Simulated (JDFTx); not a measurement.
A run of JDFTx 1.7.0 (patched build) is set up as follows.

bands.in

```
lattice \
    3.6396641800    -1.8198320900     0.0000000000 \
    0.0000000000     3.1520416411     0.0000000000 \
    0.0000000000     0.0000000000     6.0555624700
latt-scale 1.889726124626 1.889726124626 1.889726124626
coords-type Lattice
ion Hf     0.0000000000     0.0000000000     0.0000000000 1
ion S      0.3333333333     0.6666666667     0.2360479500 1
ion S      0.6666666667     0.3333333333     0.7639520500 1

ion-species pseudo/Hf.upf
ion-species pseudo/S.upf
elec-cutoff 29 232
elec-ex-corr lda-PW
elec-smearing Fermi 0.0018374661
elec-n-bands 18
electronic-minimize nIterations 30 energyDiffThreshold 1e-06
davidson-band-ratio 1.3
forces-output-coords Cartesian
include path.kpoints
symmetries none
fix-electron-density run.$VAR

dump-name bands.$VAR
dump End Ecomponents EigStats BandEigs Kpoints Forces
```

File path.kpoints:

```
kpoint +0.0000000000 +0.0000000000 +0.0000000000 0.020000000000
kpoint +0.0833333333 +0.0000000000 +0.0000000000 0.020000000000
kpoint +0.1666666667 +0.0000000000 +0.0000000000 0.020000000000
kpoint +0.2500000000 +0.0000000000 +0.0000000000 0.020000000000
kpoint +0.3333333333 +0.0000000000 +0.0000000000 0.020000000000
kpoint +0.4166666667 +0.0000000000 +0.0000000000 0.020000000000
kpoint +0.5000000000 +0.0000000000 +0.0000000000 0.020000000000
kpoint +0.4444444444 +0.1111111111 +0.0000000000 0.020000000000
kpoint +0.3888888889 +0.2222222222 +0.0000000000 0.020000000000
kpoint +0.3333333333 +0.3333333333 +0.0000000000 0.020000000000
kpoint +0.2916666667 +0.2916666667 +0.0000000000 0.020000000000
kpoint +0.2500000000 +0.2500000000 +0.0000000000 0.020000000000
kpoint +0.2083333333 +0.2083333333 +0.0000000000 0.020000000000
kpoint +0.1666666667 +0.1666666667 +0.0000000000 0.020000000000
kpoint +0.1250000000 +0.1250000000 +0.0000000000 0.020000000000
kpoint +0.0833333333 +0.0833333333 +0.0000000000 0.020000000000
kpoint +0.0416666667 +0.0416666667 +0.0000000000 0.020000000000
kpoint +0.0000000000 +0.0000000000 +0.0000000000 0.020000000000
kpoint +0.0000000000 +0.0000000000 +0.1666666667 0.020000000000
kpoint +0.0000000000 +0.0000000000 +0.3333333333 0.020000000000
kpoint +0.0000000000 +0.0000000000 +0.5000000000 0.020000000000
kpoint +0.0714285714 +0.0000000000 +0.5000000000 0.020000000000
kpoint +0.1428571429 +0.0000000000 +0.5000000000 0.020000000000
kpoint +0.2142857143 +0.0000000000 +0.5000000000 0.020000000000
kpoint +0.2857142857 +0.0000000000 +0.5000000000 0.020000000000
kpoint +0.3571428571 +0.0000000000 +0.5000000000 0.020000000000
kpoint +0.4285714286 +0.0000000000 +0.5000000000 0.020000000000
kpoint +0.5000000000 +0.0000000000 +0.5000000000 0.020000000000
kpoint +0.4583333333 +0.0833333333 +0.5000000000 0.020000000000
kpoint +0.4166666667 +0.1666666667 +0.5000000000 0.020000000000
kpoint +0.3750000000 +0.2500000000 +0.5000000000 0.020000000000
kpoint +0.3333333333 +0.3333333333 +0.5000000000 0.020000000000
kpoint +0.2962962963 +0.2962962963 +0.5000000000 0.020000000000
kpoint +0.2592592593 +0.2592592593 +0.5000000000 0.020000000000
kpoint +0.2222222222 +0.2222222222 +0.5000000000 0.020000000000
kpoint +0.1851851852 +0.1851851852 +0.5000000000 0.020000000000
kpoint +0.1481481481 +0.1481481481 +0.5000000000 0.020000000000
kpoint +0.1111111111 +0.1111111111 +0.5000000000 0.020000000000
kpoint +0.0740740741 +0.0740740741 +0.5000000000 0.020000000000
kpoint +0.0370370370 +0.0370370370 +0.5000000000 0.020000000000
kpoint +0.0000000000 +0.0000000000 +0.5000000000 0.020000000000
kpoint +0.5000000000 +0.0000000000 +0.5000000000 0.020000000000
kpoint +0.5000000000 +0.0000000000 +0.3333333333 0.020000000000
kpoint +0.5000000000 +0.0000000000 +0.1666666667 0.020000000000
kpoint +0.5000000000 +0.0000000000 +0.0000000000 0.020000000000
kpoint +0.3333333333 +0.3333333333 +0.0000000000 0.020000000000
kpoint +0.3333333333 +0.3333333333 +0.1250000000 0.020000000000
kpoint +0.3333333333 +0.3333333333 +0.2500000000 0.020000000000
kpoint +0.3333333333 +0.3333333333 +0.3750000000 0.020000000000
kpoint +0.3333333333 +0.3333333333 +0.5000000000 0.020000000000
```

Potentials or basis: PseudoDojo-SR-LDA-0.4.1-standard.

Command:

```console
$ jdftx -c 1 -i bands.in -o bands.out
```

Task: Predict the band gap along the path.

Result: 1.06 eV, indirect (least direct gap 1.85 eV).

Levels at the corners of the path, in eV from the valence-band top:
| point | band 10 | band 11 | band 12 | band 13 | band 14 | band 15 |
| --- | --- | --- | --- | --- | --- | --- |
| Γ | -0.06 | -0.02 | -0.02 | 1.89 | 1.89 | 2.56 |
| M | -2.43 | -1.77 | -1.23 | 1.21 | 3.92 | 3.92 |
| K | -2.04 | -2.04 | -1.62 | 2.47 | 3.63 | 3.63 |
| Γ | -0.06 | -0.02 | -0.02 | 1.89 | 1.89 | 2.56 |
| A | -1.67 | -0.11 | -0.11 | 1.86 | 1.86 | 2.81 |
| L | -2.30 | -1.05 | -0.89 | 1.06 | 3.91 | 3.96 |
| H | -2.05 | -1.76 | -1.76 | 2.64 | 3.32 | 3.32 |
| A | -1.67 | -0.11 | -0.11 | 1.86 | 1.86 | 2.81 |
| L | -2.30 | -1.05 | -0.89 | 1.06 | 3.91 | 3.96 |
| M | -2.43 | -1.77 | -1.23 | 1.21 | 3.92 | 3.92 |
| K | -2.04 | -2.04 | -1.62 | 2.47 | 3.63 | 3.63 |
| H | -2.05 | -1.76 | -1.76 | 2.64 | 3.32 | 3.32 |

Caveat: spin-orbit coupling is left out, which moves the levels of the heavy elements.

**What was measured.**

From “Stress-Tuned Optical Transitions in Layered 1T-MX2 (M= Hf, Zr, Sn; X= S, Se) Crystals”, 2022, arxiv:2210.12074, for a bulk crystal of HfS2: band gap 1.96 eV (indirect).

Against the measured gap of HfS2, 1.96 eV (indirect; quoted in “Stress-Tuned Optical Transitions in Layered 1T-MX2 (M= Hf, Zr, Sn; X= S, Se) Crystals”, 2022, arxiv:2210.12074), the calculated 1.06 eV is off by -0.90 eV. Spin-orbit coupling on Hf is left out. The value is that of LDA, without temperature or zero-point motion. Semilocal functionals fall short of measured gaps as a rule. The cell is a database's relaxed one, not the measured one, which moves gaps too.

Timing: the LDA band structure behind this (3 atoms in its input) took 51 s (wall time) on one thread of Arm Neoverse V1. The host was shared with other jobs.
